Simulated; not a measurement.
## Se at several levels of theory

One geometry, relaxed with PBE+D3(BJ), and single points on it; plane waves with PAW potentials, scalar-relativistic unless the row names spin-orbit coupling. No spin polarisation. Meshes are on the primitive cell of 3 atoms. Gaps are the least over mesh and band path; pressure is positive in compression. Smearing is Gaussian, 0.02 eV. Rows that don't name D3 lack it, which shows in their pressure.

Space group P3_121 (No. 152). a = 4.068 Å, b = 4.068 Å, c = 5.128 Å, α = 90.00°, β = 90.00°, γ = 120.00°
```tsv
atom	site	symmetry	x	y	z
Se	3a	.2.	0.2473	0.0000	0.3333
```

```csv
level,cutoff (eV),k mesh,gap (eV),pressure (GPa),rough cost with bands (core-min)
PBE+D3(BJ),420,12×12×8,0.47,0.0,2.5
r2SCAN,500,12×12×8,0.69,1.2,4
PBE+D3(BJ) with spin-orbit coupling,420,12×12×8,0.38,0.1,4
LDA,420,12×12×8,0.39,-2.2,2.3
```

Hardware used for the timed runs behind this: one thread of AMD EPYC 7R43 (Zen 3). The hosts were shared, and the program was a development build.
